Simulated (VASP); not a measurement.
# LiBr: G0W0 on PBE, by volume over the given one and cell

LiBr, Fm-3m (no. 225), 2 atoms in the cell. PBE, GW; PAW potentials Br_GW, Li_GW (PBE set).

| Volume over the given one | Cell | Quasiparticle gap on the mesh (eV) | Gap of the starting point on the mesh (eV) | Quasiparticle gap at the zone centre (eV) | Starting gap at the zone centre (eV) | Correction of the gap between the band edges on the mesh (eV) | Time (s) |
|---|---|---|---|---|---|---|---|
| 0.94 | scale = 0.94 | 7.48 | 5.19 | 7.48 | 5.19 | 2.29 | 11 |
| 0.97 | scale = 0.97 | ? | ? | ? | ? | ? | 12 |
| 1 | as given | 7.21 | 4.91 | 7.21 | 4.91 | 2.30 | 12 |
| 1.03 | scale = 1.03 | 7.09 | 4.79 | 7.09 | 4.79 | 2.31 | 14 |

What would be expected in the open row?

Answer: Quasiparticle gap on the mesh (eV): 7.35, Gap of the starting point on the mesh (eV): 5.05, Quasiparticle gap at the zone centre (eV): 7.35, Starting gap at the zone centre (eV): 5.05, Correction of the gap between the band edges on the mesh (eV): 2.31.

Limits: the gaps are those between levels on the mesh, so a band edge that lies off it isn't seen.

## Input of the first row

INCAR.step1:
```
SYSTEM = LiBr
ALGO = Normal
EDIFF = 1E-8
ENCUT = 300
GGA = PE
ISMEAR = 0
KPAR = 4
LASPH = .True.
LCHARG = .False.
LREAL = .False.
LWAVE = .True.
NELM = 150
PREC = Accurate
SIGMA = 0.05
```

INCAR.step2, as INCAR.step1 but for:
```
- ALGO = Normal
- NELM = 150
+ ALGO = Exact
+ ISTART = 1
+ LOPTICS = .True.
+ NBANDS = 180
+ NELM = 1
```

INCAR.step3:
```
SYSTEM = LiBr
ALGO = EVGW0
ENCUT = 300
ENCUTGW = 160
GGA = PE
ISMEAR = 0
ISTART = 1
KPAR = 4
LASPH = .True.
LCHARG = .False.
LREAL = .False.
LWAVE = .False.
NBANDS = 180
NBANDSGW = 8
NELMGW = 1
NOMEGA = 48
PREC = Accurate
PRECFOCK = Fast
SIGMA = 0.05
```

KPOINTS:
```
k-points
0
Gamma
  4 4 4
```

POSCAR:
```
LiBr
1.0
    0.0000000000      2.6944985299      2.6944985299
    2.6944985299      0.0000000000      2.6944985299
    2.6944985299      2.6944985299      0.0000000000
Br Li
1 1
Direct
    0.5000000000      0.5000000000      0.5000000000
    0.0000000000      0.0000000000      0.0000000000
```

Commands (each step's output is kept before the next begins):
```
cat potpaw_PBE.64/Br_GW/POTCAR potpaw_PBE.64/Li_GW/POTCAR > POTCAR
cp INCAR.step1 INCAR
mpirun -np 4 vasp_std > vasp.out
cp INCAR.step2 INCAR
mpirun -np 4 vasp_std > vasp.out
cp INCAR.step3 INCAR
mpirun -np 4 vasp_std > vasp.out
```

VASP 6.6.1 took 11 s on 4 cores (Intel Xeon 6975P-C (Granite Rapids)), a shared host.
